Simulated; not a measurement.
# A plane-wave run on Al2HgSe4

Input file of the program:

```yaml
crystal:
  lattice:
    - [0.0, 5.777584, 0.0]
    - [5.777584, 0.0, 0.0]
    - [2.888792, 2.888792, -5.435463]
  atoms:
    - { symbol: Al, position: [0.75, 0.25, 0.5], spin: 0.1429 }
    - { symbol: Hg, position: [0.0, 0.0, 0.0], spin: 0.1429 }
    - { symbol: Se, position: [0.403, 0.413, 0.724], spin: 0.1429 }
    - { symbol: Se, position: [0.587, 0.127, 0.276], spin: 0.1429 }
    - { symbol: Se, position: [0.873, 0.863, 0.724], spin: 0.1429 }
    - { symbol: Se, position: [0.137, 0.597, 0.276], spin: 0.1429 }
    - { symbol: Al, position: [0.5, 0.5, 0.0], spin: 0.1429 }
kpoints:
  mp_grid: { grid: [4, 4, 4], shift: [0, 0, 0] }
  band_path:
    path:
      - [0.0, 0.0, 0.0]
      - [0.5, -0.5, 0.0]
      - [0.5, -0.5, 0.25]
      - [0.0, -0.5, 0.0]
      - [0.0, 0.0, 0.0]
      - [0.0, 0.0, 0.5]
      - [0.0, -0.35876919, 0.32061541]
      - [0.0, -0.64123081, -0.32061541]
      - [0.0, 0.0, 0.0]
      - [0.5, -0.5, 0.0]
      - [0.35876919, -0.64123081, -0.14123081]
    npoints: 6
magnetization:
  spin_polarized: true
scf:
  occupations: { method: fermi_dirac, width: 0.0209 }
  lower_state_search: "off"
  max_iter: 200
hamiltonian:
  pseudopotentials: { kind: paw }
  xc: r2scan
basis:
  ecutwfc: 500
  fft_grid_basis: typed
total_charge: -1.0
output:
  forces: true
  stress: true
  eigenvalues: true
  bader: true
  populations: true
  elf: true
  write_potential: true
  volumetric_format: npy
  dos:
    e_range: [-12, 8]
    de: 0.05
    projected: { site_lists: { Al: [Al], Hg: [Hg], Se: [Se] } }
  write_density: true
checkpoint:
  read: saved_state
```

Command:

```sh
dft run input.yaml --threads 1 --pin off --max-ram 2560MiB --backend cpu --events-out ev --progress --plain --runs-dir out
```

The saved state is an earlier solution for the same cell, perhaps on another mesh. The state carries no moments; the state need not be the lowest.

Parts of the output:

```
Pseudopotentials: kind: paw
Pseudopotential: Al, paw, valence charge 3, recommended cutoff 500 eV (meta_gga), Al.paw
Pseudopotential: Hg, paw, valence charge 20, recommended cutoff 500 eV (meta_gga), Hg.paw
Pseudopotential: Se, paw, valence charge 16, recommended cutoff 500 eV (meta_gga), Se.paw
Functional definition: r2SCAN
  exchange = r2scan_x(k0 = k0, k1 = k1, a1 = a1)
  correlation = r2scan_c
Crystal: 7 atoms, lattice volume = 181.438 Å³
Basis set: ecut = 500 eV, 4651 PW (Γ), exchange–correlation on 180×180×200 points (64 copies of the dense FFT grid, shifted against one another)
Bands: 56, of which v1, the nominal top of the filled ones, is band 46 counted from 1 (45 counted from 0)
Symmetry: 4 space group operations
Space group: I-4 (ITA 82), of the structure as read, at distance tolerance 5.7e-5 Å
Magnetic group: BNS 82.39 (UNI 699), of the structure as read, at distance tolerance 5.7e-5 Å
k-points: 14 of 64 (time reversal used)
Initial density: read from a saved state, or passed on in memory by an earlier SCF of this step, an earlier step, the calling program or the single point that the run made first
Starting moments: Σ|m| = 1.0003 μB on 7 of 7 sites; this step starts from the density that it was given
Functional: x = r2scan, c = r2scan; τ floored in thin density (d = 2e-4 eV/Å³)
SCF iter   1: F=-36818.2458 eV  Δρ=1.31e-3  dr2=5.96e-4  dr2_τ=1.99e-4  dr2_m=4.18e-4  M=-0.002 μB ∫|m|=0.009 μB
SCF iter   2: F=-36818.2466 eV  Δρ=9.31e-4  dr2=3.10e-4  dr2_τ=7.25e-5  dr2_m=2.06e-4  M=-0.001 μB ∫|m|=0.006 μB  κ⁻¹=1.0e0(r=1)
SCF iter   3: F=-36818.2469 eV  Δρ=3.19e-4  dr2=1.79e-5  dr2_τ=8.29e-6  dr2_m=1.03e-4  M=-0.001 μB ∫|m|=0.004 μB  κ⁻¹=4.5e-2(r=2)
SCF iter   4: F=-36818.2468 eV  Δρ=1.90e-4  dr2=6.53e-6  dr2_τ=3.55e-6  dr2_m=5.12e-5  M=-0.001 μB ∫|m|=0.003 μB  κ⁻¹=1.9e-3(r=3)
SCF iter   5: F=-36818.2469 eV  Δρ=1.31e-4  dr2=3.37e-7  dr2_τ=1.81e-6  dr2_m=2.56e-5  M=-0.001 μB ∫|m|=0.003 μB  κ⁻¹=5.6e-5(r=4)
SCF iter   6: F=-36818.2469 eV  Δρ=8.94e-5  dr2=8.78e-8  dr2_τ=9.15e-7  dr2_m=1.28e-5  M=-0.001 μB ∫|m|=0.002 μB  κ⁻¹=2.6e-5(r=5)
SCF iter   7: F=-36818.2469 eV  Δρ=6.22e-5  dr2=1.21e-8  dr2_τ=4.66e-7  dr2_m=6.40e-6  M=-0.001 μB ∫|m|=0.002 μB  κ⁻¹=8.6e-6(r=6)
SCF iter   8: F=-36818.2469 eV  Δρ=4.42e-5  dr2=1.67e-9  dr2_τ=2.38e-7  dr2_m=3.21e-6  M=-0.001 μB ∫|m|=0.002 μB
SCF iter   9: F=-36818.2469 eV  Δρ=8.23e-6  dr2=1.11e-9  dr2_τ=6.69e-9  dr2_m=1.06e-7  M=-0.002 μB ∫|m|=0.002 μB  κ⁻¹=1.0e0(r=1)
SCF iter  10: F=-36818.2469 eV  Δρ=1.63e-6  dr2=7.46e-10  dr2_τ=6.80e-10  dr2_m=4.11e-9  M=-0.002 μB ∫|m|=0.002 μB  κ⁻¹=2.7e-3(r=2)
SCF iter  11: F=-36818.2469 eV  Δρ=1.91e-6  dr2=5.09e-10  dr2_τ=9.98e-10  dr2_m=5.76e-9  M=-0.002 μB ∫|m|=0.002 μB  κ⁻¹=9.0e-5(r=3)
SCF iter  12: F=-36818.2469 eV  Δρ=1.40e-6  dr2=7.79e-10  dr2_τ=5.01e-10  dr2_m=2.85e-9  M=-0.002 μB ∫|m|=0.002 μB  κ⁻¹=1.8e-5(r=4)
SCF iter  13: F=-36818.2469 eV  Δρ=5.00e-7  dr2=8.31e-10  dr2_τ=3.06e-11  dr2_m=1.26e-10  M=-0.000 μB ∫|m|=0.000 μB  κ⁻¹=5.3e-6(r=5)
SCF iter  14: F=-36818.2469 eV  Δρ=2.57e-7  dr2=2.92e-10  dr2_τ=3.81e-12  dr2_m=2.16e-11  M=-0.000 μB ∫|m|=0.000 μB
Magnetization: -0.0001 μB (45.4999 up, 45.5001 down)
Absolute magnetization: 0.0001 μB (∫|ρ↑−ρ↓|, with the PAW one-centre terms)
Spin contamination: 0.0000 ħ² per cell (⟨S²⟩ above its minimum at these occupations)
Per-site moments (μB) at R_I (Å): [(-1.471e-6, 0.9977), (-2.043e-5, 1.1006), (-6.424e-6, 0.9921), (-6.424e-6, 0.9921), (-6.424e-6, 0.9921), (-6.424e-6, 0.9921), (-2.610e-6, 0.9921)]
Free energy (F): -36818.2469 eV
Harris-Foulkes:  -36818.2469 eV  (|F-HF|=1.02e-10)
Internal energy: -36818.2394 eV  (E = F + TS)
E sigma→0 (E₀):  -36818.2431 eV
Entropy (-TS):   -0.0075 eV (-1.073 meV/atom)
Fermi energy:    8.9503 eV
--- Per-component energies (eV) ---
  E_band       = -2175.8107
  E_kinetic    = 1142.9730
  E_local      = -14336.1334  (includes V_loc(G=0)·N_el)
  E_nonlocal   = -2290.0143
  E_hartree    = 6845.8930
  E_xc         = -686.5803
  E_vxc        = -792.0074  (∫ρ·V_xc dr)
  E_paw        = -18616.2043  (= ΣΔE_a)
  E_vpaw       = 363.1035  (= ΣTr[D̂ρ^β])
  E_aug_tail   = -0.0004  (compensation charges beyond the density's cutoff)
  E_vtau       = 44.4822  (kinetic-family band-sum trace: ∫τ·v_τ [+ j·A + Jᵃ·Aᵃ] dr)
  E_ewald      = -8870.8445
  E_core_change = -7.3282  (= ΣΔE_core)
  E_smearing   = -0.0075  (= −TS)
  E_deformation_potential = -12.5146  (in the stress; not in F)
--- Forces (eV/Å), atoms counted from 1 ---
  atom   1  Al     0.0000     0.0000     0.0000
  atom   2  Hg     0.0000     0.0000     0.0000
  atom   3  Se     0.3709     0.8688     0.3814
  atom   4  Se     0.8688    -0.3709    -0.3814
  atom   5  Se    -0.3709    -0.8688     0.3814
  atom   6  Se    -0.8688     0.3709    -0.3814
  atom   7  Al     0.0000     0.0000     0.0000
--- Stress (GPa, compression-positive) ---
        2.9487       0.0000       0.0000
        0.0000       2.9487       0.0000
        0.0000       0.0000       1.5075
  P = ⅓ Tr σ = 2.4683 GPa (24.683 kbar)
--- Bader charges: 7 sites ---
  site symbol  charge [e]  shift [e]    m [muB]
     0     Al      2.1670     0.0006     0.0000
     1     Hg      0.0713     0.0009     0.0000
     2     Se     -1.3496     0.0000     0.0000
     3     Se     -1.3496     0.0000     0.0000
     4     Se     -1.3496     0.0000     0.0000
     5     Se     -1.3496     0.0000     0.0000
     6     Al      2.1602     0.0005     0.0000
```

Origin: a database entry at a rescaled volume. Caveats: the k mesh is coarse if the cell is a metal; charged cell with a uniform background.

Timing: the run behind this (7 atoms in its input) needed 2.8 min on one thread (processor not recorded). The program was a development build.
